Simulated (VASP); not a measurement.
# CuAu3 (Pm-3m) in VASP: a series of runs

Runs on CuAu3. Level: PBE. Tasks: single point.

All numbers are computed with VASP 6.6.1; they aren't measurements. Logs are shortened: lines on timing, memory, paths and dates and some standing lists are left out, and cuts for length are marked.

### Step 1. The crystal as given

It takes space group Pm-3m (No. 221, cubic). Conventional cell: a = 3.980 Å, b = 3.980 Å, c = 3.980 Å, α = 90.00°, β = 90.00°, γ = 90.00°. Cu (site symmetry m-3m) is surrounded by 12 Au at 2.81 Å. Au (site symmetry 4/mmm) is surrounded by 4 Cu at 2.81 Å and 8 Au at 2.81 Å.

### Step 2. Single point, PBE

Contents of INCAR:

```
  PREC = Accurate
  ENCUT = 520
  EDIFF = 1E-6
  ISMEAR = 0
  SIGMA = 0.2
  LREAL = F
  LASPH = T
  NELM = 100
  ALGO = Normal
  ISIF = 2
  LWAVE = F
  LCHARG = F
  GGA = PE
  NBANDS = 30
```

Contents of KPOINTS:

```
regular mesh
0
Gamma
  5 5 5
```

Contents of POSCAR:

```
CuAu3
1.0
    3.9800000000      0.0000000000      0.0000000000
    0.0000000000      3.9800000000      0.0000000000
    0.0000000000      0.0000000000      3.9800000000
Cu Au
1 3
Direct
    0.0000000000      0.0000000000      0.0000000000
    0.0000000000      0.5000000000      0.5000000000
    0.5000000000      0.0000000000      0.5000000000
    0.5000000000      0.5000000000      0.0000000000
```

Potentials or basis: VASP PAW PBE potentials, release 64 (Cu, Au).

Command:

```sh
> cat potpaw_PBE.64/Cu/POTCAR potpaw_PBE.64/Au/POTCAR > POTCAR
> mpirun -np 1 vasp_std > vasp.out
```

OUTCAR:

```text
PREC = Accurate
   ENCUT = 520
   EDIFF = 1E-6
   ISMEAR = 0
   LREAL = F
   LASPH = T
   NELM = 100
   ISIF = 2
   GGA = PE

 ion  position               nearest neighbor table
   1  0.000  0.000  0.000-   2 2.81   3 2.81   4 2.81   2 2.81   3 2.81   2 2.81   4 2.81   2 2.81
                             3 2.81   4 2.81   3 2.81   4 2.81
   2  0.000  0.500  0.500-   1 2.81   3 2.81   4 2.81   1 2.81   4 2.81   1 2.81   3 2.81   1 2.81
                             3 2.81   4 2.81   4 2.81   3 2.81
   3  0.500  0.000  0.500-   1 2.81   2 2.81   4 2.81   1 2.81   4 2.81   2 2.81   4 2.81   4 2.81
                             1 2.81   2 2.81   1 2.81   2 2.81
   4  0.500  0.500  0.000-   1 2.81   2 2.81   3 2.81   2 2.81   3 2.81   1 2.81   3 2.81   3 2.81
                             1 2.81   2 2.81   2 2.81   1 2.81

  LATTYP: Found a simple cubic cell.
 ALAT       =     3.9800000000

  Lattice vectors:

 A1 = (   3.9800000000,   0.0000000000,   0.0000000000)
 A2 = (   0.0000000000,   3.9800000000,   0.0000000000)
 A3 = (   0.0000000000,   0.0000000000,   3.9800000000)

Analysis of symmetry for initial positions (statically):
=====================================================================
 Subroutine PRICEL returns:
 Original cell was already a primitive cell.

 Routine SETGRP: Setting up the symmetry group for a
 simple cubic supercell.

 Subroutine GETGRP returns: Found 48 space group operations
 (whereof 48 operations were pure point group operations)
 out of a pool of 48 trial point group operations.

The static configuration has the point symmetry O_h .

Analysis of symmetry for dynamics (positions and initial velocities):
=====================================================================
 Subroutine PRICEL returns:
 Original cell was already a primitive cell.

 Routine SETGRP: Setting up the symmetry group for a
 simple cubic supercell.

 Subroutine GETGRP returns: Found 48 space group operations
 (whereof 48 operations were pure point group operations)
 out of a pool of 48 trial point group operations.

The dynamic configuration has the point symmetry O_h .

 Subroutine INISYM returns: Found 48 space group operations
 (whereof 48 operations are pure point group operations),
 and found     1 'primitive' translations

----------------------------------------------------------------------------------------

                                     Primitive cell

  volume of cell :      63.0448

  direct lattice vectors                    reciprocal lattice vectors
     3.980000000  0.000000000  0.000000000     0.251256281  0.000000000  0.000000000
     0.000000000  3.980000000  0.000000000     0.000000000  0.251256281  0.000000000
     0.000000000  0.000000000  3.980000000     0.000000000  0.000000000  0.251256281

  length of vectors
     3.980000000  3.980000000  3.980000000     0.251256281  0.251256281  0.251256281

  position of ions in fractional coordinates (direct lattice)
     0.000000000  0.000000000  0.000000000
     0.000000000  0.500000000  0.500000000
     0.500000000  0.000000000  0.500000000
     0.500000000  0.500000000  0.000000000

  ion indices of the primitive-cell ions
   primitive index   ion index
                 1           1
                 2           2
                 3           3
                 4           4

----------------------------------------------------------------------------------------

 KPOINTS: regular mesh

Automatic generation of k-mesh.
 Grid dimensions read from file:
 generate k-points for:    5    5    5

 Generating k-lattice:

  Cartesian coordinates                     Fractional coordinates (reciprocal lattice)
     0.050251256  0.000000000  0.000000000     0.200000000  0.000000000  0.000000000
     0.000000000  0.050251256  0.000000000     0.000000000  0.200000000  0.000000000
     0.000000000  0.000000000  0.050251256     0.000000000  0.000000000  0.200000000

  Length of vectors
     0.050251256  0.050251256  0.050251256

  Shift w.r.t. Gamma in fractional coordinates (k-lattice)
     0.000000000  0.000000000  0.000000000

 Subroutine IBZKPT returns following result:
 ===========================================

 Found     10 irreducible k-points:

 Following reciprocal coordinates:
            Coordinates               Weight
  0.000000  0.000000  0.000000      1.000000
  0.200000  0.000000  0.000000      6.000000
  0.400000  0.000000  0.000000      6.000000
  0.200000  0.200000  0.000000     12.000000
  0.400000  0.200000  0.000000     24.000000
  0.400000  0.400000  0.000000     12.000000
  0.200000  0.200000  0.200000      8.000000
  0.400000  0.200000  0.200000     24.000000
  0.400000  0.400000  0.200000     24.000000
  0.400000  0.400000  0.400000      8.000000
   k-points           NKPTS =     10   k-points in BZ     NKDIM =     10   number of bands    NBANDS=     30
   number of dos      NEDOS =    301   number of ions     NIONS =      4
   total plane-waves  NPLWV =  27000
   dimension x,y,z NGX =    30 NGY =   30 NGZ =   30
   dimension x,y,z NGXF=    60 NGYF=   60 NGZF=   60
   ions per type =               1   3
   NGX,Y,Z   is equivalent  to a cutoff of  12.53, 12.53, 12.53 a.u.
   NGXF,Y,Z  is equivalent  to a cutoff of  25.06, 25.06, 25.06 a.u.
 SYSTEM =  unknown system
   PREC   = accura    normal or accurate (medium, high low for compatibility)
   ISTART =      0    job   : 0-new  1-cont  2-samecut
   ICHARG =      2    charge: 1-file 2-atom 10-const
   ISPIN  =      1    spin polarized calculation?
   LNONCOLLINEAR =      F non collinear calculations
   LSORBIT =      F    spin-orbit coupling
   LASPH  =      T    aspherical Exc in radial PAW
   ENCUT  =  520.0 eV  38.22 Ry    6.18 a.u.   7.40  7.40  7.40*2*pi/ulx,y,z
   NELM   =    100;   NELMIN=  2; NELMDL= -5     # of ELM steps
   EDIFF  = 0.1E-05   stopping-criterion for ELM
   LREAL  =      F    real-space projection
   EDIFFG = 0.1E-04   stopping-criterion for IOM
   NSW    =      0    number of steps for IOM
   IBRION =     -1    ionic relax: 0-MD 1-quasi-New 2-CG
   NFREE  =      0    steps in history (QN), initial steepest desc. (CG)
   ISIF   =      2    stress and relaxation
   ISYM   =      2    0-nonsym 1-usesym 2-fastsym
   POTIM  = 0.5000    time-step for ionic-motion
   TEBEG  =    0.0;   TEEND  =   0.0 temperature during run
   PSTRESS=    0.0 pullay stress
   NELECT =      44.0000    total number of electrons
   NUPDOWN=      -1.0000    fix difference up-down
   EMIN   =  10.00;   EMAX   =-10.00  energy-range for DOS
   EFERMI =   0.00;   METHOD = LEGACY
   ISMEAR =     0;   SIGMA  =   0.20  broadening in eV -4-tet -1-fermi 0-gaus
   EFERMI_NEDOS =   21; number of points for ismear=-14 and -15
   IALGO  =     38    algorithm
   IMIX   =      4    mixing-type and parameters
     AMIX     =   0.40;   BMIX     =  1.00
     AMIX_MAG =   1.60;   BMIX_MAG =  1.00
  volume/ion in A,a.u.               =      15.76       106.36
  Fermi-wavevector in a.u.,A,eV,Ry     =   1.452143  2.744152 28.690859  2.108719
  Thomas-Fermi vector in A             =   2.569559
   LORBIT       =      0    0 simple, 1 ext, 2 COOP (PROOUT), +10 PAW based schemes
   GGA     = PE    functional components
   LHFCALC =     F    Hartree Fock is set to
   AEXX    =    0.0000 exact exchange contribution
   IVDW    =     0    specifies the selected vdW correction
   LEPSILON=     F    determine dielectric tensor
   LRPA    =     F    only Hartree local field effects (RPA)
 non-spin polarized calculation
 Gauss-broadening in eV      SIGMA  =   0.20
  energy-cutoff  :      520.00
  volume of cell :       63.04
 maximum number of plane-waves:      1743
 NGX is ok and might be reduce to    30
   NGX = 15   NGY = 15   NGZ = 15

 number of electron      44.0000040 magnetization

 Free energy of the ion-electron system (eV)
  ---------------------------------------------------
  ext. energy  EPLUGINS =         0.00000000
  ---------------------------------------------------
  free energy    TOTEN  =       -13.31931659 eV

  energy without entropy =      -13.26335417  energy(sigma->0) =      -13.29133538

 E-fermi :   9.2061     XC(G=0): -12.7040

 val. band max:        9.0983477478   @ k =   0.4000   0.4000   0.4000
 cond. band min:       9.2109944530   @ k =   0.4000   0.4000   0.0000
 fundamental gap:      0.1126467052
 Fermi energy:         9.2061073176

 k-point     1 :       0.0000    0.0000    0.0000
  band No.  band energies     occupation
      1      -0.7096      2.00000
      2       1.7150      2.00000
      3       2.5333      2.00000
      4       2.5333      2.00000
      5       2.5333      2.00000
      6       2.6486      2.00000
[... 22 lines left out ...]
     29      19.0213      0.00000
     30      19.0213      0.00000

 k-point     2 :       0.2000    0.0000    0.0000
  band No.  band energies     occupation
      1      -0.2440      2.00000
      2       1.9878      2.00000
      3       2.6563      2.00000
      4       2.7133      2.00000
      5       2.7796      2.00000
      6       2.7796      2.00000
[... 22 lines left out ...]
     29      18.6909      0.00000
     30      19.1233      0.00000

 k-point     3 :       0.4000    0.0000    0.0000
  band No.  band energies     occupation
      1       0.9513      2.00000
      2       2.4445      2.00000
      3       2.7413      2.00000
      4       2.9073      2.00000
      5       3.4630      2.00000
      6       3.4630      2.00000
[... 22 lines left out ...]
     29      17.9129      0.00000
     30      19.0026      0.00000

 k-point     4 :       0.2000    0.2000    0.0000
  band No.  band energies     occupation
      1       0.1940      2.00000
      2       2.2543      2.00000
      3       2.7824      2.00000
      4       2.8875      2.00000
      5       2.9349      2.00000
      6       3.0122      2.00000
[... 154 lines left out ...]
     29      20.0561      0.00000
     30      20.1070      0.00000

 k-point     9 :       0.4000    0.4000    0.2000
  band No.  band energies     occupation
      1       2.0187      2.00000
      2       2.6239      2.00000
      3       2.6446      2.00000
      4       2.9351      2.00000
      5       3.9192      2.00000
      6       3.9939      2.00000
[... 22 lines left out ...]
     29      20.8602      0.00000
     30      22.5746      0.00000

 k-point    10 :       0.4000    0.4000    0.4000
  band No.  band energies     occupation
      1       1.9392      2.00000
      2       2.1486      2.00000
      3       2.2886      2.00000
      4       2.2886      2.00000
      5       4.1463      2.00000
      6       4.1463      2.00000
[... 22 lines left out ...]
     29      23.9045      0.00000
     30      24.2090      0.00000

------------------------ aborting loop because EDIFF is reached ----------------------------------------

  FORCE on cell =-STRESS in cart. coord.  units (eV):
  Direction    XX          YY          ZZ          XY          YZ          ZX
  --------------------------------------------------------------------------------------
  -------------------------------------------------------------------------------------
  Total        3.2061783      3.2061783      3.2061783      0.0000000     -0.0000000      0.0000000
  in kB       81.4796281     81.4796281     81.4796281      0.0000000     -0.0000000      0.0000000
  external PRESSURE =      81.4796281 kB  Pullay stress =       0.0000000 kB

 VOLUME and BASIS-vectors are now :
 -----------------------------------------------------------------------------
  energy-cutoff  :      520.00
  volume of cell :       63.04
      direct lattice vectors                 reciprocal lattice vectors
     3.980000000  0.000000000  0.000000000     0.251256281  0.000000000  0.000000000
     0.000000000  3.980000000  0.000000000     0.000000000  0.251256281  0.000000000
     0.000000000  0.000000000  3.980000000     0.000000000  0.000000000  0.251256281

 POSITION                                       TOTAL-FORCE (eV/Angst)
 -----------------------------------------------------------------------------------
      0.00000      0.00000      0.00000         0.000000      0.000000      0.000000
      0.00000      1.99000      1.99000         0.000000      0.000000      0.000000
      1.99000      0.00000      1.99000         0.000000      0.000000      0.000000
      1.99000      1.99000      0.00000         0.000000      0.000000      0.000000
 -----------------------------------------------------------------------------------
    total drift:                                0.000000      0.000000     -0.000000

  FREE ENERGIE OF THE ION-ELECTRON SYSTEM (eV)
  ---------------------------------------------------
  free  energy   TOTEN  =       -13.3193165939 eV

  energy  without entropy=      -13.2633541658  energy(sigma->0) =      -13.29133538
```

Run time: 9.9 s. Hardware: 1 thread of Intel Xeon 6975P-C (Granite Rapids), shared host; peak memory 0.17 GiB.

What came out:

| Item | Value |
| --- | --- |
| Free energy | -13.3193 eV |
| Pressure | 8.1 GPa |
| Band gap on the k mesh | none (metal or under the smearing width) |

### Step 3. Single point, PBE

Contents of INCAR:

```
SYSTEM = CuAu3
PREC     = Accurate       ! precision mode
ENCUT    = 520            ! plane-wave cutoff, eV
EDIFF    = 1E-6           ! SCF threshold, eV
ISMEAR   = 0              ! smearing method
SIGMA    = 0.3            ! smearing width, eV
LREAL    = .False.        ! projectors in reciprocal space
LASPH    = .True.         ! aspherical terms in the spheres
NELM     = 80             ! most SCF steps
ALGO     = Fast           ! electronic algorithm
ISIF     = 2              ! what is computed and relaxed
LWAVE    = .False.        ! write WAVECAR
LCHARG   = .True.         ! write CHGCAR
GGA      = PE             ! functional
LELF     = .True.         ! ELF
LVHAR    = .True.       
NBANDS   = 30             ! bands
```

Contents of KPOINTS:

```
Automatic mesh
0
Gamma
  5 5 5
  0 0 0
```

POSCAR is that of step 2.

Potentials or basis: VASP PAW PBE potentials, release 64 (Cu, Au).

Command:

```sh
> cat potpaw_PBE.64/Cu/POTCAR potpaw_PBE.64/Au/POTCAR > POTCAR
> mpirun -np 1 vasp_std > vasp.out
```

Wall time 13 s (1 thread of Intel Xeon 6975P-C (Granite Rapids), shared host); peak memory 0.16 GiB.

It converged, with:

```yaml
Free_energy: -13.3502 eV
Pressure: 8.1 GPa
Band_gap_on_the_k_mesh: none (metal or under the smearing width)
```

Levels at points of the mesh, in eV from the Fermi level:
| k point | band 18 | band 19 | band 20 | band 21 | band 22 | band 23 | band 24 | band 25 | band 26 | band 27 |
| --- | --- | --- | --- | --- | --- | --- | --- | --- | --- | --- |
| (0.00, 0.00, 0.00) | -1.55 | -1.44 | -1.44 | -1.44 | 1.04 | 1.04 | 1.04 | 5.98 | 5.98 | 6.83 |

Spin-orbit coupling is left out, which matters for the levels of Au.

### Step 4. Single point, PBE

Contents of INCAR:

```
PREC = Accurate ; ENCUT = 520
EDIFF = 1E-6 ; ISMEAR = 0
SIGMA = 0.5 ; LREAL = F
LASPH = T ; NELM = 60
ALGO = Fast ; ISIF = 2
LWAVE = F ; LCHARG = T
GGA = PE ; LELF = T
LVHAR = T ; NBANDS = 30
```

Contents of KPOINTS:

```
Automatic mesh
0
Gamma
  5 5 5
```

POSCAR is that of step 3.

Command:

```sh
> cat potpaw_PBE.64/Cu/POTCAR potpaw_PBE.64/Au/POTCAR > POTCAR
> mpirun -np 1 vasp_std > vasp.out
```

It took 12 s on 1 thread of Intel Xeon 6975P-C (Granite Rapids), shared host; peak memory 0.16 GiB.

Results (log left out):

```
Free energy            : -13.4276 eV
Pressure               : 8.3 GPa
Band gap on the k mesh : none (metal or under the smearing width)
```

Levels at points of the mesh, in eV from the Fermi level:
| k point | band 20 | band 21 | band 22 | band 23 | band 24 | band 25 |
| --- | --- | --- | --- | --- | --- | --- |
| (0.00, 0.00, 0.00) | -1.48 | -1.48 | 1.04 | 1.04 | 1.04 | 5.98 |

The run has no spin-orbit coupling, so splittings on Au are missing.

### Step 5. Summary

| smearing | gap on the mesh (eV) | pressure (GPa) |
| --- | --- | --- |
| gaussian 0.2 eV | none | 8.1 |
| gaussian 0.3 eV | none | 8.1 |
| gaussian 0.5 eV | none | 8.3 |

Alike in all rows: task single point; level PBE; potentials or basis VASP PAW PBE potentials, release 64 (Cu, Au); no spin polarisation; cell as given; k mesh 5 × 5 × 5; cutoff (eV) 520.

Every run on the cell as given and a fine mesh finds a metal.

Total energies depend on the potentials used, so only differences within one code and one set of settings carry meaning.
